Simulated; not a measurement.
**In2Pt (Damiaoite): phonons with LDA**

Crystal: In2Pt (Damiaoite).

```
Pt In
1.0
     0.00000    3.18200    3.18200
     3.18200    0.00000    3.18200
     3.18200    3.18200    0.00000
Pt In
1 2
Direct
  0.00000 0.00000 0.00000
  0.75000 0.75000 0.75000
  0.25000 0.25000 0.25000
```

| Quantity | Value |
| --- | --- |
| Program | unnamed code |
| Task | phonons |
| Functional | LDA |
| Potentials or basis | built-in PAW |
| Cutoff | 420 eV (not typed: the program's choice for these potentials) |
| k mesh | 5 × 5 × 5 |
| Occupations | fermi-dirac, width 0.05 eV |
| Spin | no spin polarisation |

```yaml
Band_gap_on_the_k_mesh: none (metal or under the smearing width)
Highest_phonon_frequency_at_Γ: 135 cm⁻¹
```

Levels at points of the mesh, in eV from the Fermi level:
| k point | band 19 | band 20 | band 21 | band 22 | band 23 | band 24 | band 25 | band 26 |
| --- | --- | --- | --- | --- | --- | --- | --- | --- |
| (0.00, 0.00, 0.00) | -2.84 | -2.84 | 0.80 | 4.40 | 4.40 | 4.40 | 4.74 | 4.74 |

Phonon frequencies in cm⁻¹ (negative: imaginary):
```tsv
q point	frequencies
(0.000, 0.000, 0.000)	0 0 0 113 113 113 135 135 135
```

It took 5.3 s on 2 threads of Arm Neoverse V2 (shared host), peak memory 0.45 GiB.

 Spin-orbit coupling is left out, which matters for the levels of Pt.
